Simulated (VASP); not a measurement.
Crystal: BaMoO3.

```
Ba Mo O
1.0
     4.04840    0.00000    0.00000
     0.00000    4.04840    0.00000
     0.00000    0.00000    4.04840
Ba Mo O
1 1 3
Direct
  0.50000 0.50000 0.50000
  0.00000 0.00000 0.00000
  0.00000 0.50000 0.00000
  0.00000 0.00000 0.50000
  0.50000 0.00000 0.00000
```

The cell comes from a database or a generator and needn't be the stable form of this composition.

```yaml
Program: VASP 6.6.1
Task: relaxation of cell and atoms
Functional: RPBE
Potentials_or_basis: VASP PAW PBE potentials, release 64 (Ba_sv, Mo_sv, O)
Cutoff: 600 eV
k_mesh: 10 × 10 × 10
Occupations: methfessel-paxton, width 0.1 eV
Spin: no spin polarisation
```

At the start: pressure 7.2 GPa; volume 13.27 Å³/atom.

Task: Where does the relaxation end?

Result: Over 3 steps the energy falls by 12.0 meV/atom and the volume is 13.83 Å³/atom (+4.2 %); space group Pm-3m (No. 221, to 0.05 Å).

Step by step:
| step | energy change (eV) | largest force (eV/Å) | pressure (GPa) | volume (Å³) |
| --- | --- | --- | --- | --- |
| 1 | 0.0000 | 0.0000 | 7.22 | 66.35 |
| 2 | 0.0059 | 0.0000 | -6.44 | 72.27 |
| 3 | -0.0601 | 0.0000 | -0.05 | 69.14 |

Final structure:
```xyz
5
Lattice="4.1044 0.0000 0.0000 0.0000 4.1044 0.0000 0.0000 0.0000 4.1044" Properties=species:S:1:pos:R:3 pbc="T T T"
Ba    2.0522    2.0522    2.0522
Mo    0.0000    0.0000    0.0000
O     0.0000    2.0522    0.0000
O     0.0000    0.0000    2.0522
O     2.0522    0.0000    0.0000
```

Caveat: the PAW data sets were made with another functional, which shifts forces and pressure a little.

The RPBE cell relaxation behind this (5 atoms in its input) took 2 min on 2 MPI ranks of Intel Xeon Platinum 8175M (Skylake/Cascade Lake). Command: `mpirun -np 2 vasp_std > vasp.out`. The host was shared with other jobs, which can slow a run.
